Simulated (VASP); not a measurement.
# Si2N2O (Sinoite) (Cmc2_1) in VASP: further runs

Runs on Si2N2O (Sinoite). Level: PBEsol. Tasks: single point.

Everything below comes from runs of VASP 6.6.1. Logs are shortened: lines on timing, memory, paths and dates and some standing lists are left out, and cuts for length are marked.

### Step 1. Starting point

The structure is orthorhombic, space group Cmc2_1 (No. 36). Conventional cell: a = 8.869 Å, b = 5.493 Å, c = 4.849 Å, α = 90.00°, β = 90.00°, γ = 90.00°. Si (site symmetry 1) has 1 O at 1.65 Å and 3 N at 1.67 to 1.76 Å as nearest neighbours. Around O (site symmetry m) lie 2 Si at 1.65 Å. N (site symmetry 1) has 3 Si at 1.67 to 1.76 Å as nearest neighbours.

### Step 2. Single point, PBEsol

The input, INCAR:

```
  PREC = Accurate
  ENCUT = 400
  EDIFF = 1E-7
  ISMEAR = 0
  SIGMA = 0.05
  LREAL = F
  LASPH = T
  NELM = 100
  ALGO = Normal
  ISIF = 2
  LWAVE = F
  LCHARG = F
  GGA = PS
  NBANDS = 35
  ADDGRID = F
```

The input, KPOINTS:

```
Automatic mesh
0
Gamma
  2 2 2
```

The input, POSCAR:

```
Si2N2O
1.0
    4.4345000000     -2.7465000000      0.0000000000
    4.4345000000      2.7465000000      0.0000000000
    0.0000000000      0.0000000000      4.8490000000
Si O N
4 2 4
Direct
    0.0278000000      0.3338000000      0.2310000000
    0.9722000000      0.6662000000      0.7310000000
    0.6662000000      0.9722000000      0.2310000000
    0.3338000000      0.0278000000      0.7310000000
    0.7875000000      0.2125000000      0.2700000000
    0.2125000000      0.7875000000      0.7700000000
    0.0913000000      0.3441000000      0.8760000000
    0.9087000000      0.6559000000      0.3760000000
    0.6559000000      0.9087000000      0.8760000000
    0.3441000000      0.0913000000      0.3760000000
```

Potentials or basis: VASP PAW PBE potentials, release 64 (Si, O, N).

Command:

```console
> cat potpaw_PBE.64/Si/POTCAR potpaw_PBE.64/O/POTCAR potpaw_PBE.64/N/POTCAR > POTCAR
> mpirun -np 1 vasp_std > vasp.out
```

OUTCAR:

```text
PREC = Accurate
   ENCUT = 400
   EDIFF = 1E-7
   ISMEAR = 0
   LREAL = F
   LASPH = T
   NELM = 100
   ISIF = 2
   GGA = PS

 Found      6 irreducible k-points:

 Following reciprocal coordinates:
            Coordinates               Weight
  0.000000  0.000000  0.000000      1.000000
  0.500000  0.000000  0.000000      2.000000
  0.500000  0.500000  0.000000      1.000000
  0.000000  0.000000  0.500000      1.000000
  0.500000  0.000000  0.500000      2.000000
  0.500000  0.500000  0.500000      1.000000
   k-points           NKPTS =      6   k-points in BZ     NKDIM =      6   number of bands    NBANDS=     35
   number of dos      NEDOS =    301   number of ions     NIONS =     10
   total plane-waves  NPLWV =  41472
   dimension x,y,z NGX =    36 NGY =   36 NGZ =   32
   dimension x,y,z NGXF=    72 NGYF=   72 NGZF=   64
   ions per type =               4   2   4
   NGX,Y,Z   is equivalent  to a cutoff of  11.47, 11.47, 10.97 a.u.
   NGXF,Y,Z  is equivalent  to a cutoff of  22.95, 22.95, 21.94 a.u.
 SYSTEM =  unknown system
   PREC   = accura    normal or accurate (medium, high low for compatibility)
   ISTART =      0    job   : 0-new  1-cont  2-samecut
   ICHARG =      2    charge: 1-file 2-atom 10-const
   ISPIN  =      1    spin polarized calculation?
   LNONCOLLINEAR =      F non collinear calculations
   LSORBIT =      F    spin-orbit coupling
   LASPH  =      T    aspherical Exc in radial PAW
   ENCUT  =  400.0 eV  29.40 Ry    5.42 a.u.   8.51  8.51  7.91*2*pi/ulx,y,z
   NELM   =    100;   NELMIN=  2; NELMDL= -5     # of ELM steps
   EDIFF  = 0.1E-06   stopping-criterion for ELM
   LREAL  =      F    real-space projection
   EDIFFG = 0.1E-05   stopping-criterion for IOM
   NSW    =      0    number of steps for IOM
   IBRION =     -1    ionic relax: 0-MD 1-quasi-New 2-CG
   NFREE  =      0    steps in history (QN), initial steepest desc. (CG)
   ISIF   =      2    stress and relaxation
   ISYM   =      2    0-nonsym 1-usesym 2-fastsym
   POTIM  = 0.5000    time-step for ionic-motion
   TEBEG  =    0.0;   TEEND  =   0.0 temperature during run
   PSTRESS=    0.0 pullay stress
   NELECT =      48.0000    total number of electrons
   NUPDOWN=      -1.0000    fix difference up-down
   EMIN   =  10.00;   EMAX   =-10.00  energy-range for DOS
   EFERMI =   0.00;   METHOD = LEGACY
   ISMEAR =     0;   SIGMA  =   0.05  broadening in eV -4-tet -1-fermi 0-gaus
   EFERMI_NEDOS =   21; number of points for ismear=-14 and -15
   IALGO  =     38    algorithm
   IMIX   =      4    mixing-type and parameters
     AMIX     =   0.40;   BMIX     =  1.00
     AMIX_MAG =   1.60;   BMIX_MAG =  1.00
  volume/ion in A,a.u.               =      11.81        79.71
  Fermi-wavevector in a.u.,A,eV,Ry     =   1.212606  2.291493 20.006192  1.470414
  Thomas-Fermi vector in A             =   2.348085
   LORBIT       =      0    0 simple, 1 ext, 2 COOP (PROOUT), +10 PAW based schemes
   GGA     = PS    functional components
   LHFCALC =     F    Hartree Fock is set to
   AEXX    =    0.0000 exact exchange contribution
   IVDW    =     0    specifies the selected vdW correction
   LEPSILON=     F    determine dielectric tensor
   LRPA    =     F    only Hartree local field effects (RPA)
 non-spin polarized calculation
 Gauss-broadening in eV      SIGMA  =   0.05
  energy-cutoff  :      400.00
  volume of cell :      118.12
 maximum number of plane-waves:      2148
 NGX is ok and might be reduce to    36
   NGX = 17   NGY = 17   NGZ = 15

 number of electron      47.9999999 magnetization

 Free energy of the ion-electron system (eV)
  ---------------------------------------------------
  ext. energy  EPLUGINS =         0.00000000
  ---------------------------------------------------
  free energy    TOTEN  =       -84.80302670 eV

  energy without entropy =      -84.80302670  energy(sigma->0) =      -84.80302670

 E-fermi :   4.2120     XC(G=0): -10.0085

 val. band max:        3.9680993140   @ k =   0.0000   0.0000   0.0000
 cond. band min:       9.0629038677   @ k =   0.0000   0.0000   0.0000
 fundamental gap:      5.0948045537
 Fermi energy:         4.2119947932

 k-point     1 :       0.0000    0.0000    0.0000
  band No.  band energies     occupation
      1     -15.0704      2.00000
      2     -14.4536      2.00000
      3     -12.2936      2.00000
      4     -10.5706      2.00000
      5     -10.5354      2.00000
      6     -10.4136      2.00000
[... 27 lines left out ...]
     34      13.3823      0.00000
     35      14.0195      0.00000

 k-point     2 :       0.5000    0.0000    0.0000
  band No.  band energies     occupation
      1     -14.8168      2.00000
      2     -14.5101      2.00000
      3     -12.2232      2.00000
      4     -11.9011      2.00000
      5     -10.1268      2.00000
      6     -10.1170      2.00000
[... 27 lines left out ...]
     34      13.5285      0.00000
     35      13.8647      0.00000

 k-point     3 :       0.5000    0.5000    0.0000
  band No.  band energies     occupation
      1     -14.6623      2.00000
      2     -14.4704      2.00000
      3     -13.1239      2.00000
      4     -10.5317      2.00000
      5     -10.4852      2.00000
      6     -10.4147      2.00000
[... 27 lines left out ...]
     34      13.7978      0.00000
     35      13.9394      0.00000

 k-point     4 :       0.0000    0.0000    0.5000
  band No.  band energies     occupation
      1     -14.7275      2.00000
      2     -14.7275      2.00000
      3     -11.6353      2.00000
      4     -11.6353      2.00000
      5     -10.4342      2.00000
      6     -10.4342      2.00000
[... 27 lines left out ...]
     34      13.2066      0.00000
     35      15.0682      0.00000

 k-point     5 :       0.5000    0.0000    0.5000
  band No.  band energies     occupation
      1     -14.6298      2.00000
      2     -14.6298      2.00000
      3     -11.4424      2.00000
      4     -11.4424      2.00000
      5     -11.1235      2.00000
      6     -11.1235      2.00000
[... 27 lines left out ...]
     34      13.8343      0.00000
     35      14.3138      0.00000

 k-point     6 :       0.5000    0.5000    0.5000
  band No.  band energies     occupation
      1     -14.5531      2.00000
      2     -14.5531      2.00000
      3     -12.0995      2.00000
      4     -12.0995      2.00000
      5     -10.4293      2.00000
      6     -10.4293      2.00000
[... 27 lines left out ...]
     34      14.1368      0.00000
     35      14.5873      0.00000

------------------------ aborting loop because EDIFF is reached ----------------------------------------

  FORCE on cell =-STRESS in cart. coord.  units (eV):
  Direction    XX          YY          ZZ          XY          YZ          ZX
  --------------------------------------------------------------------------------------
  -------------------------------------------------------------------------------------
  Total       -2.5895743      3.1870861     -2.3273403      0.0000000      0.0000000      0.0000000
  in kB      -35.1263083     43.2312648    -31.5692336      0.0000000      0.0000000      0.0000000
  external PRESSURE =      -7.8214257 kB  Pullay stress =       0.0000000 kB

 VOLUME and BASIS-vectors are now :
 -----------------------------------------------------------------------------
  energy-cutoff  :      400.00
  volume of cell :      118.12
      direct lattice vectors                 reciprocal lattice vectors
     4.434500000 -2.746500000  0.000000000     0.112752283 -0.182049882  0.000000000
     4.434500000  2.746500000  0.000000000     0.112752283  0.182049882  0.000000000
     0.000000000  0.000000000  4.849000000     0.000000000  0.000000000  0.206228088

 POSITION                                       TOTAL-FORCE (eV/Angst)
 -----------------------------------------------------------------------------------
      1.60352      0.84043      1.12012        -1.707345     -0.764701     -1.264896
      7.26548     -0.84043      3.54462         1.707345      0.764701     -1.264896
      7.26548      0.84043      1.12012         1.707345     -0.764701     -1.264896
      1.60352     -0.84043      3.54462        -1.707345      0.764701     -1.264896
      4.43450     -1.57924      1.30923         0.000000     -0.096633      0.111898
      4.43450      1.57924      3.73373         0.000000      0.096633      0.111898
      1.93078      0.69432      4.24772        -0.576393     -0.731626      1.208947
      6.93822     -0.69432      1.82322         0.576393      0.731626      1.208947
      6.93822      0.69432      4.24772         0.576393     -0.731626      1.208947
      1.93078     -0.69432      1.82322        -0.576393      0.731626      1.208947
 -----------------------------------------------------------------------------------
    total drift:                               -0.000001     -0.000000     -0.001773

  FREE ENERGIE OF THE ION-ELECTRON SYSTEM (eV)
  ---------------------------------------------------
  free  energy   TOTEN  =       -84.8030266963 eV

  energy  without entropy=      -84.8030266963  energy(sigma->0) =      -84.80302670
```

It took 15 s on 1 thread of AMD EPYC 9R45 (Zen 5), shared host; peak memory 0.16 GiB.

The run converged, but some of its settings lie outside the range that counts as converged, so its numbers aren't taken as properties of the crystal.

What came out:

| Property | Result |
| --- | --- |
| Free energy | -84.8030 eV |
| Largest force | 2.258 eV/Å |
| Band gap on the k mesh | 5.09 eV, direct |

Caveat: the k mesh is coarse (spacing up to 0.67 Å⁻¹), so the values aren't converged; the cutoff is under 1.25 times the usual one of these potentials, so pressure, stress and relaxed cells hold a basis-set (Pulay) error; the PAW data sets were made with another functional, which shifts forces and pressure a little.

### Step 3. Single point, PBEsol

INCAR, as its differences from that of step 2:

```diff
@@ -1,3 +1,3 @@
   PREC = Accurate
-  ENCUT = 400
+  ENCUT = 450
   EDIFF = 1E-7
```

KPOINTS is that of step 2.

POSCAR is that of step 2.

Potentials or basis: VASP PAW PBE potentials, release 64 (Si, O, N).

Command:

```console
> cat potpaw_PBE.64/Si/POTCAR potpaw_PBE.64/O/POTCAR potpaw_PBE.64/N/POTCAR > POTCAR
> mpirun -np 1 vasp_std > vasp.out
```

Wall time 18 s (1 thread of AMD EPYC 9R45 (Zen 5), shared host); peak memory 0.17 GiB.

These settings aren't checked as converged: the numbers below hold their error.

What came out:

* Free energy: -84.7859 eV
* Largest force: 2.246 eV/Å
* Band gap on the k mesh: 5.10 eV, direct

Caveat: the k mesh is coarse (spacing up to 0.67 Å⁻¹), so the values aren't converged; the cutoff is under 1.25 times the usual one of these potentials, so pressure, stress and relaxed cells hold a basis-set (Pulay) error; the PAW data sets were made with another functional, which shifts forces and pressure a little.

### Step 4. Single point, PBEsol

INCAR, as its differences from that of step 3:

```diff
@@ -1,3 +1,3 @@
   PREC = Accurate
-  ENCUT = 450
+  ENCUT = 300
   EDIFF = 1E-7
```

The input, KPOINTS:

```
Automatic mesh
0
Gamma
  3 3 3
```

POSCAR is that of step 3.

Command:

```console
> cat potpaw_PBE.64/Si/POTCAR potpaw_PBE.64/O/POTCAR potpaw_PBE.64/N/POTCAR > POTCAR
> mpirun -np 1 vasp_std > vasp.out
```

Run time: 13 s. Hardware: 1 thread of AMD EPYC 9R45 (Zen 5), shared host; peak memory 0.12 GiB.

The run converged, but a check on its numbers failed (symmetry, net force, bounds or a known fault of this set-up), so they aren't taken as properties of the crystal.

Caveat: the k mesh is coarse (spacing up to 0.45 Å⁻¹), so the values aren't converged; the cutoff lies under the usual one of these potentials, so the numbers hold a large basis-set error; the PAW data sets were made with another functional, which shifts forces and pressure a little.

### Step 5. Single point, PBEsol

INCAR, as its differences from that of step 4:

```diff
@@ -1,3 +1,3 @@
   PREC = Accurate
-  ENCUT = 300
+  ENCUT = 350
   EDIFF = 1E-7
```

KPOINTS is that of step 4.

POSCAR is that of step 4.

Command:

```console
> cat potpaw_PBE.64/Si/POTCAR potpaw_PBE.64/O/POTCAR potpaw_PBE.64/N/POTCAR > POTCAR
> mpirun -np 1 vasp_std > vasp.out
```

Wall time 14 s (1 thread of AMD EPYC 9R45 (Zen 5), shared host); peak memory 0.14 GiB.

The run converged, but a check on its numbers failed (symmetry, net force, bounds or a known fault of this set-up), so they aren't taken as properties of the crystal.

Caveat: the k mesh is coarse (spacing up to 0.45 Å⁻¹), so the values aren't converged; the cutoff lies under the usual one of these potentials, so the numbers hold a large basis-set error; the PAW data sets were made with another functional, which shifts forces and pressure a little.

### Step 6. Single point, PBEsol

INCAR, as its differences from that of step 5:

```diff
@@ -1,3 +1,3 @@
   PREC = Accurate
-  ENCUT = 350
+  ENCUT = 450
   EDIFF = 1E-7
```

KPOINTS is that of step 5.

POSCAR is that of step 5.

Potentials or basis: VASP PAW PBE potentials, release 64 (Si, O, N).

Command:

```console
> cat potpaw_PBE.64/Si/POTCAR potpaw_PBE.64/O/POTCAR potpaw_PBE.64/N/POTCAR > POTCAR
> mpirun -np 1 vasp_std > vasp.out
```

Run time: 22 s. Hardware: 1 thread of AMD EPYC 9R45 (Zen 5), shared host; peak memory 0.17 GiB.

The run converged, but some of its settings lie outside the range that counts as converged, so its numbers aren't taken as properties of the crystal.

What came out:

```
Free energy            : -84.8199 eV
Largest force          : 2.238 eV/Å
Band gap on the k mesh : 5.10 eV, direct
```

Caveat: the k mesh is coarse (spacing up to 0.45 Å⁻¹), so the values aren't converged; the cutoff is under 1.25 times the usual one of these potentials, so pressure, stress and relaxed cells hold a basis-set (Pulay) error; the PAW data sets were made with another functional, which shifts forces and pressure a little.

### Step 7. The reference run

An earlier run on the cell as given: functional PBE; potentials or basis VASP PAW PBE potentials, release 64 (Si, O, N); cutoff 520 eV; k mesh 6 × 6 × 6; occupations fermi-dirac, width 0.05 eV; no spin polarisation.

- Pressure: 6.2 GPa
- Largest force: 2.204 eV/Å
- Band gap on the k mesh: 5.21 eV, direct
